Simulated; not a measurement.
SCF convergence of InSb against the mixing preconditioner

These are results of DFT PBE, scalar-relativistic, plane waves, PAW, not measurements.

```
CELL_PARAMETERS angstrom
2.31255 -4.00262 0.00000
2.31255 4.00262 0.00000
0.00000 0.00000 7.61630
ATOMIC_POSITIONS crystal
In 0.33188 0.66812 0.48815
In 0.66812 0.33188 0.98815
Sb 0.33450 0.66550 0.86185
Sb 0.66550 0.33450 0.36185
```

```json
{"plane-wave cutoff": "420 eV", "Γ-centred k-mesh": "10×10×6", "occupation rule": "Gaussian smearing, 0.1 eV", "spin treatment": "unpolarised"}
```

Each run starts from superposed atomic densities and uses the program's default quasi-Newton mixer with a history of 8, at most 120 iterations and the default threshold on the density residual; only the mixing preconditioner differs.

| mixing preconditioner | iterations | converged | density residual (eV) at iterations 1, 3, 5 |
| --- | --- | --- | --- |
| none | 7 | yes | 0.95 0.022 6.9e-06 |
| kerker-dos | 7 | yes | 0.95 0.021 7e-06 |
| ldos | 7 | yes | 0.95 0.05 1.6e-05 |
| local-kerker | 7 | yes | 0.95 0.0052 9.9e-06 |

This wurtzite form isn't the usual stable structure of the compound.

Cost: 4 runs of about 3.2 core-minutes in all, on Intel Xeon Processor @ 2.70GHz (shared hosts).